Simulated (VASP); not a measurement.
The system is CoTe.

```
Co Te
1.0
     3.88600    0.00000    0.00000
    -1.94300    3.36537    5.36000
     0.00000    0.00000   10.72000
Co Te
4 4
Direct
  0.00000 0.00000 0.00000
  0.00000 0.00000 0.25000
  0.00000 0.00000 0.50000
  0.00000 0.00000 0.75000
  0.33333 0.66667 0.79167
  0.66667 0.33333 0.20833
  0.33333 0.66667 0.29167
  0.66667 0.33333 0.70833
```

Base run:

| Item | Value |
| --- | --- |
| Program | VASP 6.6.1 |
| Functional | PBEsol |
| Potentials or basis | VASP PAW PBE potentials, release 64 (Co, Te) |
| Cutoff | 450 eV |
| k mesh | 7 × 7 × 4 |
| Occupations | gaussian, width 0.05 eV |
| Spin | collinear spin, ferromagnetic start |
| Starting moments | [3.0, 3.0, 3.0, 3.0, 0.0, 0.0, 0.0, 0.0] μB |
| Hubbard terms | Co d U = 6 eV |

Its results: band gap on the k mesh none (metal or under the smearing width); pressure 9.5 GPa; net moment 5.02 μB per cell; site moments Co +1.61; Te -0.23 μB; largest force 0.017 eV/Å.

**Question.** After a change of settings the same cell gave: band gap on the k mesh none (metal or under the smearing width); pressure 11.0 GPa; net moment 0.00 μB per cell; site moments Co +1.71, -1.71; Te +0.00 μB; largest force 0.048 eV/Å. Which change was it?
A. k mesh from 7 × 7 × 4 to 10 × 10 × 6; hubbard terms from Co d U = 6 eV to Co d U = 4 eV
B. moments at the start from [3.0, 3.0, 3.0, 3.0, 0.0, 0.0, 0.0, 0.0] to [3.0, -3.0, -3.0, 3.0, 0.0, 0.0, 0.0, 0.
C. moments at the start from [3.0, 3.0, 3.0, 3.0, 0.0, 0.0, 0.0, 0.0] to [3.0, 3.0, -3.0, -3.0, 0.0, 0.0, 0.0, 0.
D. moments at the start from [3.0, 3.0, 3.0, 3.0, 0.0, 0.0, 0.0, 0.0] to [3.0, -3.0, 3.0, -3.0, 0.0, 0.0, 0.0, 0.

**Answer.** D.

Caveats: the PAW data sets were made with another functional, which shifts forces and pressure a little; the U is typed as a test and isn't derived for this compound.

Timing: 5 timed runs behind this (PBEsol+U single point; inputs of 8 atoms) took 18 to 48 min of wall time each (median 32 min), on one MPI rank of Intel Xeon Platinum 8488C (Sapphire Rapids). Launch command: `mpirun -np 1 vasp_std > vasp.out`. The hosts were shared with other jobs.
